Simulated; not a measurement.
# Calculated ¹⁷O NMR of the central transition for KH4O2F

Cell: a computed structure from the Materials Project (it need not be an observed phase), taken as it stands.

Space group Pmc2_1 (No. 26); a = 4.1265, b = 5.1936, c = 8.8560 Å.

```
site  Wyckoff  site symmetry       x       y       z
   K       2b            m..  0.5000  0.6083  0.5000
  H3       4c              1  0.3101  0.9008  0.1801
  H5       2a            m..  0.0000  0.2259  0.2918
  H6       2a            m..  0.0000  0.1393  0.4627
 O11       2b            m..  0.5000  0.7971  0.2115
 O12       2a            m..  0.0000  0.2921  0.3963
   F       2a            m..  0.0000  0.0924  0.1109
```

One atom of each set is listed.

Method: Kohn–Sham DFT, PBE, plane waves and PAW, scalar-relativistic, 420 eV cutoff, Γ-centred 6×5×3 k-points, Fermi–Dirac smearing 0.02 eV.

¹⁷O has I = 5/2 and Q = -25.58 mb (Pyykkö 2018); at 14.1 T its Larmor frequency is ν₀ = 81.4 MHz. Only the quadrupole interaction is simulated: positions count from each site's isotropic chemical shift, and J coupling is left out, as are shift anisotropy and dipolar coupling, which fast spinning averages.

Problem. Simulate the second-order pattern (fast magic-angle spinning, Gaussian broadening 0.4 kHz) of site O11 (2 H at 0.99 Å, angle 105°; also 2 K at 2.74–2.82 Å).

Solution. The calculation gives C_Q = 8.21 MHz and η = 0.84, so ν_Q = 1.23 MHz and the centre of gravity lies at -75.5 ppm (-6.14 kHz).

(offset (kHz), height): (-14.64, 0), (-14.14, 1), (-13.64, 7), (-13.15, 10), (-12.65, 18), (-12.15, 19), (-11.65, 20), (-11.15, 21), (-10.65, 22), (-10.16, 23), (-9.66, 25), (-9.16, 27), (-8.66, 29), (-8.16, 34), (-7.66, 63), (-7.17, 100), (-6.67, 90), (-6.17, 93), (-5.67, 77), (-5.17, 60), (-4.67, 52), (-4.18, 46), (-3.68, 42), (-3.18, 39), (-2.68, 36), (-2.18, 34), (-1.68, 32), (-1.19, 30), (-0.69, 29), (-0.19, 21), (0.31, 2), (0.81, 0)

Run time: the run behind this (16 atoms in its input) took 9.4 s on one thread of AMD EPYC 9R45 (Zen 5). Launch command: `dft run input.yaml --threads 1 --pin off --max-ram 2560MiB --backend cpu --events-out ev --progress --plain --runs-dir out`. The host was shared with other jobs. The program was a development build.
